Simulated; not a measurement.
**Convergence test, CdHgTe2**

Theory: DFT PBE, scalar-relativistic, plane waves, PAW.

```xyz
4
Lattice="2.3236 1.3415 7.5834 -2.3236 1.3415 7.5834 0.0000 -2.6831 7.5834" Properties=species:S:1:pos:R:3 pbc="T T T"
Cd    0.0000    0.0000   22.7461
Hg    0.0000    0.0000   11.3752
Te    0.0000    0.0000    2.8396
Te    0.0000    0.0000   14.2266
```

```json
{
  "plane-wave cutoff": "420 eV",
  "occupation rule": "Gaussian smearing, 0.1 eV",
  "spin treatment": "unpolarised"
}
```

The atoms stay fixed while the k-point mesh is varied. ΔE is the energy extrapolated to zero smearing, less that of the reference run (12×12×12). The cell isn't necessarily relaxed at this level. The meshes are Γ-centred. Spin–orbit coupling is left out. Pressure is positive in compression.

Times are rough; the reference took 2.3 min on 1 thread of AMD EPYC 7R43 64-Core Processor (Zen 3), on a shared host, peak memory 1 GiB.

| mesh | ΔE (meV/atom) | P (GPa) | largest change of a force component (eV/Å) | irreducible points | wall time (s) |
| --- | --- | --- | --- | --- | --- |
| 1×1×1 | 3111 | 24.13 | 2.631 | 1 | 4 |
| 3×3×3 | ? | ? | ? | ? | ? |
| 6×6×6 | 2.38 | 1.12 | 0.005 | 32 | 17 |
| 12×12×12 | 0.00 | 1.09 | 0.000 | 189 | 140 |

**Question.** Fill in the withheld rows.

**Answer.** The withheld rows:

```csv
mesh,ΔE (meV/atom),P (GPa),largest change of a force component (eV/Å),irreducible points,wall time (s)
3×3×3,69.6,1.70,0.107,6,3.1
```